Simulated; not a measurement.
# Ta2O5 (I4/mmm): band structure with r2SCAN+U

Aim: the band structure of Ta2O5 with r2SCAN+U.

Program: an electronic-structure code. These are calculated values, not measurements. Logs are shortened: lines on timing, memory, paths and dates and some standing lists are left out, and cuts for length are marked.

## Step 1: The crystal as given

Symmetry: I4/mmm, No. 139, tetragonal system. The conventional cell has a = 5.303 Å, b = 5.303 Å, c = 9.587 Å, α = 90.00°, β = 90.00°, γ = 90.00°. Around Ta (site symmetry 4mm) lie 5 O at 1.90 to 1.94 Å. O (site symmetry 2/m) is surrounded by 2 Ta at 1.94 Å. Around O (site symmetry 4/mmm) lie 2 Ta at 1.90 Å.

The cell comes from a database or a generator and needn't be the stable form of this composition.

## Step 2: Band structure, r2SCAN+U

Contents of input.yaml:

```yaml
crystal:
  lattice:
    - [-2.651726, 2.651726, 4.793525]
    - [2.651726, -2.651726, 4.793525]
    - [2.651726, 2.651726, -4.793525]
  atoms:
    - { symbol: Ta, position: [0.801911, 0.801911, 0.0] }
    - { symbol: Ta, position: [0.198089, 0.198089, 0.0] }
    - { symbol: O, position: [0.5, 0.5, 0.5] }
    - { symbol: O, position: [0.0, 0.0, 0.5] }
    - { symbol: O, position: [0.0, 0.5, 0.0] }
    - { symbol: O, position: [0.5, 0.0, 0.0] }
    - { symbol: O, position: [0.0, 0.0, 0.0] }
hamiltonian:
  xc: r2scan
  pseudopotentials: { kind: paw }
  hubbard: { sites: [{ species: Ta, l: d, u_eff: 8.0 }] }
kpoints:
  mp_grid: { grid: [7, 7, 7] }
  band_path:
    path:
      - [[0.0, 0.0, 0.0], [0.5, -0.5, 0.0], [0.5, -0.5, 0.1530091155], [0.3265045578, -0.3265045578, 0.3265045578], [0.0, 0.0, 0.0], [0.5, 0.5, -0.5], [0.6734954422, 0.3265045578, -0.3265045578], [0.5, 0.0, 0.0], [0.75, -0.25, -0.25], [0.8469908845, 0.1530091155, -0.5], [0.5, 0.5, -0.5]]
      - [[0.5, -0.5, 0.0], [0.75, -0.25, -0.25]]
    npoints: 10
scf:
  occupations: { method: fermi_dirac, width: 0.05 }
  n_extra_bands: 17
output:
  forces: true
  stress: true
  eigenvalues: true
  fatbands: false
  write_density: true
  write_potential: true
  elf: true
  volumetric_format: npy
```

Potentials or basis: built-in PAW.

The run is started by

```bash
> dft run input.yaml --threads 4 --pin off --max-ram 11264MiB --backend cpu --events-out ev --progress --plain --runs-dir out
```

What it wrote:

```text
Warning: RAYON_NUM_THREADS=4 ignored (pool sized by the plan → 4); use --threads N
Ta: projections on atomic orbitals take those of the free atom [Kr 4d10 4f14] 5s2 5p6 5d3 6s2, of charge +0.00 (hamiltonian.pseudopotentials.projection_atoms); the dataset's partial waves leave at most 6.0e-5 of an orbital's norm unspanned inside its sphere
O: projections on atomic orbitals take those of the free atom [He] 2s2 2p4, of charge +0.00 (hamiltonian.pseudopotentials.projection_atoms); the dataset's partial waves leave at most 1.9e-8 of an orbital's norm unspanned inside its sphere
scf.n_extra_bands = 17 over 28 filled bands (N_el = 56.0): the run solves 45 bands
Engine: dft, x86_64-unknown-linux-gnu
Pseudopotentials: kind: paw
Pseudopotential: Ta, paw, valence charge 13, recommended cutoff 500 eV (meta_gga), Ta.paw
Pseudopotential: O, paw, valence charge 6, recommended cutoff 500 eV (meta_gga), O.paw
Functional definition: r2SCAN
  parameter k0 = 0.174
  parameter k1 = 0.065
  parameter a1 = 4.9479
  exchange = r2scan_x(k0 = k0, k1 = k1, a1 = a1)
  correlation = r2scan_c
Crystal: 7 atoms, lattice volume = 134.826 Å³
Basis set: ecut = 500 eV, 3417 PW (Γ), exchange–correlation on 180×180×180 points (64 copies of the dense FFT grid, shifted against one another)
Bands: 45, of which v1, the nominal top of the filled ones, is band 28 counted from 1 (27 counted from 0)
Symmetry: 16 space group operations
Space group: I4/mmm (ITA 139), of the structure as read, at distance tolerance 5.1e-5 Å
k-points: 40 of 343
Non-local potential: Ta, projectors of the file, l = 0: 3, l = 1: 2, l = 2: 2, l = 3: 1
Non-local potential: O, projectors of the file, l = 0: 2, l = 1: 2, l = 2: 1
PAW form: soft (Blöchl's): semilocal exchange-correlation on the pseudo side does not see the compensation charge
PAW frozen core: Ta, regenerated for the run's functional (the file was generated under x = pbe(κ = 0.804, μ = 0.2195149727645171), c = pbe(β = 0.06672455060314922))
PAW frozen core: O, regenerated for the run's functional (the file was generated under x = pbe(κ = 0.804, μ = 0.2195149727645171), c = pbe(β = 0.06672455060314922))
PAW one-centre angular grid: Ta, 590 points (default); XC on 160 Gauss nodes
PAW one-centre angular grid: O, 302 points (default); XC on 160 Gauss nodes
Initial density: superposition of atomic densities (chi_scale 0.1, normalization cell, long waves of neutral atoms under a Hubbard term (reshape's long-wave potential 0.00 eV rms, cloud 2.36 Å wide))
Initial wavefunctions: pseudopotential atomic-orbital guess
Functional: x = r2scan, c = r2scan; τ floored in thin density (d = 2e-4 eV/Å³)
SCF iter   1: F=—  HF=-22725.434471 eV  |F-HF|=—  |Δ(HF+E_count)|=         —  Δρ=8.88e-2  dr2=1.16e1  dr2_τ=1.60e0  ethr=3.10e-3  ⟨swp⟩=6.0  Hψ=7477  notcnv=0  defer=80
preconditioner: auto → Resta (q_TF=auto, 2.357 Å⁻¹)  ε∞=2.6  [insulator: Δε(μ)=4.510 eV  Ē_g=16.154 eV  σ=0.050 eV  W_gap=1.00  n_scr=30 (ndim 8)  ℏωp=20.2 eV  f_vac=0.233  D(μ)=0.00/eV (n_scr^D=0)  ε∞_Penn≈2.6]
SCF iter   2: F=—  HF=-22723.231805 eV  |F-HF|=—  |Δ(HF+E_count)|=    2.20e0  Δρ=4.18e-2  dr2=1.11e0  dr2_τ=5.72e-1  ethr=3.10e-3  ⟨swp⟩=3.0  Hψ=3464  notcnv=0  defer=406
SCF iter   3: F=—  HF=-22723.474812 eV  |F-HF|=—  |Δ(HF+E_count)|=   2.43e-1  Δρ=1.91e-2  dr2=4.16e-1  dr2_τ=2.55e-2  ethr=1.98e-3  ⟨swp⟩=2.3  Hψ=2402  notcnv=0  defer=400
SCF iter   4: F=—  HF=-22723.532222 eV  |F-HF|=—  |Δ(HF+E_count)|=   5.74e-2  Δρ=3.00e-3  dr2=1.13e-2  dr2_τ=1.04e-3  ethr=7.42e-4  ⟨swp⟩=2.5  Hψ=2454  notcnv=0  defer=400
SCF iter   5: F=—  HF=-22723.539487 eV  |F-HF|=—  |Δ(HF+E_count)|=   7.27e-3  Δρ=1.70e-3  dr2=3.76e-3  dr2_τ=4.62e-4  ethr=2.01e-5  ⟨swp⟩=2.0  Hψ=2701  notcnv=0  defer=406
SCF iter   6: F=—  HF=-22723.540174 eV  |F-HF|=—  |Δ(HF+E_count)|=   6.87e-4  Δρ=6.34e-4  dr2=6.12e-4  dr2_τ=8.26e-5  ethr=6.71e-6  ⟨swp⟩=2.0  Hψ=2584  notcnv=0  defer=406
SCF iter   7: F=—  HF=-22723.540542 eV  |F-HF|=—  |Δ(HF+E_count)|=   3.67e-4  Δρ=1.45e-4  dr2=3.39e-5  dr2_τ=2.78e-6  ethr=1.09e-6  ⟨swp⟩=2.0  Hψ=2096  notcnv=0  defer=406
SCF iter   8: F=—  HF=-22723.540741 eV  |F-HF|=—  |Δ(HF+E_count)|=   1.99e-4  Δρ=2.64e-5  dr2=1.15e-6  dr2_τ=1.15e-7  ethr=6.05e-8  ⟨swp⟩=2.0  Hψ=2134  notcnv=0  defer=406
SCF iter   9: F=-22723.540743 eV  HF=-22723.540743 eV  |F-HF|=4.52e-8  |Δ(HF+E_count)|=   2.40e-6  Δρ=6.17e-6  dr2=6.09e-8  dr2_τ=4.50e-9  ethr=1.79e-10  ⟨swp⟩=15.3  Hψ=14942  notcnv=0
SCF 1 converged in 9 iterations: F = -22723.540743 eV  dr2 = 6.09e-8
NSCF: frozen V_eff on 112 k-points
SCF converged after 9 iterations
Free energy (F): -22723.540743 eV
Harris-Foulkes:  -22723.540743 eV  (|F-HF|=4.52e-8)
Internal energy: -22723.540743 eV  (E = F + TS)
E sigma→0 (E₀):  -22723.540743 eV
Fermi energy:    5.896361 eV
--- Per-component energies (eV) ---
  E_band       = -790.224472
  E_kinetic    = 1603.378921
  E_local      = -5732.252943  (includes V_loc(G=0)·N_el)
  E_nonlocal   = 264.422507
  E_hartree    = 2200.401834
  E_xc         = -771.378689
  E_vxc        = -966.715929  (∫ρ·V_xc dr)
  E_hubbard    = 14.559387  (on-site DFT+U / exact-exchange correction)
  E_vhub       = 9.688236  (the Hubbard potential's part of the band-sum identity)
  E_paw        = -17646.548970  (= ΣΔE_a)
  E_vpaw       = -426.497925  (= ΣTr[D̂ρ^β])
  E_aug_tail   = 0.005245  (compensation charges beyond the density's cutoff)
  E_vtau       = 56.942771  (kinetic-family band-sum trace: ∫τ·v_τ [+ j·A + Jᵃ·Aᵃ] dr)
  E_ewald      = -2654.455770
  E_core_change = -1.672265  (= ΣΔE_core)
  E_smearing   = -0.000000  (= −TS)
  E_closure    = 0.000000  (closes the sum)
  Σ components = -22723.540743   (vs F -22723.540743, Δ=0.00e0)
--- Forces (eV/Å), atoms counted from 1 ---
  atom   1  Ta     0.00000000     0.00000000    -0.27962882
  atom   2  Ta    -0.00000000     0.00000000     0.27962882
  atom   3  O      0.00000000    -0.00000000     0.00000000
  atom   4  O      0.00000000     0.00000000    -0.00000000
  atom   5  O      0.00000000     0.00000000     0.00000000
  atom   6  O      0.00000000    -0.00000000    -0.00000000
  atom   7  O      0.00000000    -0.00000000    -0.00000000
  max |Σ_I F_I| component: 1.11e-16 eV/Å
--- Stress (GPa, compression-positive) ---
       -1.590640       0.000000       0.000000
        0.000000      -1.590640       0.000000
        0.000000      -0.000000      -0.308036
  P = ⅓ Tr σ = -1.1631 GPa (-11.631 kbar)
--- Band table (eV; the first three rows and the last of 40) ---
  k-point 0: bands = ["-67.5771", "-67.5753", "-33.5756", "-33.4889", "-33.2919", "-33.2919", "-33.1979", "-33.1979", "-15.4483", "-14.5619", "-13.9801", "-13.3062", "-13.3062", "-2.2493", "-2.0584", "-1.8759", "-0.5039", "-0.5039", "-0.4946", "0.8517", "0.8517", "1.0158", "2.2314", "2.2314", "2.8061", "3.0991", "3.0991", "4.3258", "7.3620", "7.6797", "7.6797", "7.6903", "8.7648", "10.6439", "11.0947", "11.6794", "11.6794", "12.3101", "12.6847", "14.8074", "15.7707", "15.7707", "16.2503", "16.7902", "16.7902"]
  k-point 1: bands = ["-67.5767", "-67.5753", "-33.5756", "-33.4901", "-33.2926", "-33.2719", "-33.2167", "-33.1970", "-15.4036", "-14.4940", "-13.9126", "-13.5280", "-13.3122", "-2.1972", "-1.9432", "-1.4878", "-0.5030", "-0.4764", "-0.2776", "0.4537", "0.8772", "1.0268", "1.9352", "2.2229", "2.5937", "2.7937", "2.8788", "4.1059", "7.5923", "7.6777", "8.1562", "8.1572", "9.0572", "10.7931", "10.9314", "11.4882", "11.6546", "12.1015", "12.7052", "14.0631", "15.8089", "16.1584", "16.1947", "16.2399", "16.3485"]
  k-point 2: bands = ["-67.5750", "-67.5745", "-33.5751", "-33.4916", "-33.2946", "-33.2599", "-33.2286", "-33.1951", "-15.3294", "-14.3629", "-13.9815", "-13.6811", "-13.3267", "-2.1974", "-1.9234", "-1.0686", "-0.4972", "-0.2532", "0.0244", "0.3396", "0.9680", "1.1262", "1.6633", "2.1725", "2.2144", "2.2209", "2.4954", "3.4366", "7.6577", "8.1423", "9.1464", "9.2228", "9.5097", "10.3462", "10.3526", "11.5885", "11.6001", "12.3008", "12.7045", "13.1974", "14.0039", "14.8813", "15.6006", "16.4269", "16.9582"]
  k-point 39: bands = ["-67.5737", "-67.5735", "-33.5728", "-33.4955", "-33.2907", "-33.2906", "-33.1993", "-33.1993", "-15.2263", "-14.7290", "-13.9463", "-13.4035", "-13.3500", "-2.0112", "-1.9607", "-1.9425", "-0.4091", "0.1262", "0.1450", "0.1810", "0.2026", "0.8006", "1.7756", "1.8171", "2.6935", "2.7558", "3.0442", "4.2209", "8.0234", "9.1439", "9.3652", "9.7790", "10.0194", "10.1668", "10.3194", "10.3700", "10.7947", "11.1492", "11.9469", "12.7793", "13.9264", "14.2983", "15.7596", "16.3816", "16.4855"]
Occupation matrices written to <dir>
```

Run time: 12 s. Hardware: 4 threads of Intel Xeon Platinum 8488C (Sapphire Rapids), shared host; peak memory 1.4 GiB.

What came out:

```
Free energy             : -22723.5407 eV
Pressure                : -1.2 GPa
Largest force           : 0.280 eV/Å
Band gap on the k mesh  : 3.04 eV, direct
Band gap along the path : 3.04 eV, direct
```

Forces in eV/Å, atoms in the order of the input:
```
Ta   0.000  0.000 -0.280
Ta   0.000  0.000  0.280
O    0.000  0.000  0.000
O    0.000  0.000  0.000
O    0.000  0.000  0.000
O    0.000  0.000  0.000
O    0.000  0.000  0.000
```

Levels at the corners of the path, in eV from the valence-band top:
| point | band 25 | band 26 | band 27 | band 28 | band 29 | band 30 | band 31 | band 32 |
| --- | --- | --- | --- | --- | --- | --- | --- | --- |
| Γ | -1.52 | -1.23 | -1.23 | 0.00 | 3.04 | 3.35 | 3.35 | 3.36 |
| X | -2.42 | -2.24 | -2.21 | -2.13 | 3.30 | 4.56 | 4.94 | 5.77 |
| Y | -2.31 | -2.07 | -2.00 | -1.31 | 3.80 | 4.78 | 4.95 | 5.32 |
| S | -2.60 | -1.89 | -1.13 | -0.50 | 4.51 | 4.52 | 4.97 | 5.29 |
| Γ | -1.52 | -1.23 | -1.23 | 0.00 | 3.04 | 3.35 | 3.35 | 3.36 |
| Z | -1.57 | -1.28 | -1.28 | 0.00 | 3.46 | 4.91 | 4.91 | 5.44 |
| S1 | -2.60 | -1.89 | -1.13 | -0.50 | 4.51 | 4.52 | 4.97 | 5.29 |
| N | -2.50 | -2.07 | -0.85 | -0.83 | 4.07 | 4.69 | 4.71 | 4.91 |
| P | -2.31 | -2.31 | -2.22 | -2.22 | 3.94 | 3.94 | 4.83 | 5.74 |
| Y1 | -2.31 | -2.07 | -2.00 | -1.31 | 3.80 | 4.78 | 4.95 | 5.32 |
| Z | -1.57 | -1.28 | -1.28 | 0.00 | 3.46 | 4.91 | 4.91 | 5.44 |
| X | -2.42 | -2.24 | -2.21 | -2.13 | 3.30 | 4.56 | 4.94 | 5.77 |
| P | -2.31 | -2.31 | -2.22 | -2.22 | 3.94 | 3.94 | 4.83 | 5.74 |

Eigenvalues of the final occupation matrices:
| site | spin | trace | eigenvalues |
| --- | --- | --- | --- |
| site 1 | 1 | 1.21 | 0.21 0.21 0.21 0.25 0.32 |
| site 2 | 1 | 1.21 | 0.21 0.21 0.21 0.25 0.32 |

Caveat: spin-orbit coupling is left out, which moves the levels of the heavy elements; the PAW data sets come from PBE, with cores solved anew for the run's functional, which leaves a small shift of forces and pressure.
